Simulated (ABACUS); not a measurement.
Here is an ABACUS 3.10.1 calculation.

The input run_abacus.py:

```python
"""ABACUS run from a structure file: ASE reads it, the script writes STRU, KPT and INPUT."""
import re
import subprocess
from ase.io import read
from ase.units import Bohr

atoms = read("SiC.cif")
atoms = atoms[(-atoms.numbers).argsort(kind="stable")]  # ABACUS lists atoms element by element
pseudo = {'Si': 'Si_ONCV_PBE-1.2.upf', 'C': 'C_ONCV_PBE-1.2.upf'}
orbital = {'Si': 'Si_confined-atom_7au_2s2p1d.orb', 'C': 'C_confined-atom_6au_2s2p1d.orb'}
magmoms = None
kmesh = [7, 7, 7]
params = {
    'suffix': 'SiC',
    'calculation': 'scf',
    'basis_type': 'lcao',
    'pseudo_dir': './',
    'orbital_dir': './',
    'symmetry': 1,
    'dft_functional': 'MGGA_X_R2SCAN+MGGA_C_R2SCAN',
    'ecutwfc': 100,
    'pseudo_rcut': 10,
    'nspin': 1,
    'nbands': 14,
    'ks_solver': 'genelpa',
    'smearing_method': 'fd',
    'smearing_sigma': 0.00367493,
    'scf_thr': 1e-07,
    'scf_nmax': 100,
    'mixing_type': 'broyden',
    'mixing_beta': 0.7,
    'cal_force': 1,
    'cal_stress': 1,
    'mixing_tau': 1,
    'out_mul': 1,
    'out_chg': 1,
    'out_pot': 2,
    'out_elf': 1,
}

symbols = atoms.get_chemical_symbols()
elements = list(dict.fromkeys(symbols))
lines = ["ATOMIC_SPECIES"] + [f"{e} {atoms.get_masses()[symbols.index(e)]:.4f} {pseudo[e]}" for e in elements]
if orbital:
    lines += ["", "NUMERICAL_ORBITAL"] + [orbital[e] for e in elements]
lines += ["", "LATTICE_CONSTANT", f"{1 / Bohr:.10f}", "", "LATTICE_VECTORS"]
lines += [" ".join(f"{x:.10f}" for x in v) for v in atoms.cell]
lines += ["", "ATOMIC_POSITIONS", "Direct"]
for e in elements:
    lines += ["", e, "0.0", str(symbols.count(e))]
    for i, p in enumerate(atoms.get_scaled_positions(wrap=False)):
        if symbols[i] == e:
            mag = "" if magmoms is None else " mag " + " ".join(str(x) for x in (magmoms[i] if isinstance(magmoms[i], list) else [magmoms[i]]))
            lines.append(" ".join(f"{x:.10f}" for x in p) + " 1 1 1" + mag)
open("STRU", "w").write("\n".join(lines) + "\n")
open("KPT", "w").write("K_POINTS\n0\nGamma\n%d %d %d 0 0 0\n" % tuple(kmesh))
open("INPUT", "w").write("INPUT_PARAMETERS\n" + "".join(f"{k:<20s}{v}\n" for k, v in params.items()))

done = subprocess.run(['mpirun', '-np', '4', 'abacus'])
if done.returncode:
    raise SystemExit(done.returncode)
log = open("OUT.SiC/running_scf.log").read()
print("final energy (eV):", re.findall(r"FINAL_ETOT_IS (\S+)", log))
```

Contents of SiC.cif:

```cif
data_SiC
_cell_length_a 3.08157135
_cell_length_b 3.08157135
_cell_length_c 3.08157135
_cell_angle_alpha 60.00000000
_cell_angle_beta 60.00000000
_cell_angle_gamma 60.00000000
_space_group_name_H-M_alt 'P1'
_space_group_name_Hall 'P 1'
_space_group_IT_number 1
loop_
_space_group_symop_operation_xyz
'x,y,z'
loop_
_atom_site_label
_atom_site_type_symbol
_atom_site_symmetry_multiplicity
_atom_site_Wyckoff_symbol
_atom_site_fract_x
_atom_site_fract_y
_atom_site_fract_z
_atom_site_occupancy
Si1 Si 1 a 0.0000000000 0.0000000000 0.0000000000 1
C1 C 1 a 0.7500000000 0.7500000000 0.7500000000 1
```

Potentials or basis: SG15 ONCV 1.2 PBE, DZP LCAO (the cutoffs set its grid).

Run with:

```sh
$ OMP_NUM_THREADS=1 python run_abacus.py > log
```

Q: Predict the band gap on the k mesh.

A: 1.94 eV, indirect (least direct gap 5.22 eV).

Q: Estimate the pressure.

A: 5.9 GPa.

Q: Estimate the Mulliken charges.

A: Si +0.25; C -0.25 e.

Caveat: the atomic orbitals were generated for these runs and aren't a published set; the potentials were made for another functional, which shifts forces and pressure; an odd mesh through Γ misses points on the zone boundary, where band edges often lie; the basis of atomic orbitals isn't converged, which shifts pressures, moduli and gaps.

The gap isn't set beside the measured one, since this odd mesh misses points on the zone boundary.

The r2SCAN band structure behind this (2 atoms in its input) took 9.5 s (wall time) on 4 MPI ranks of Intel Xeon 6975P-C (Granite Rapids). The host was shared, so the time is rough.
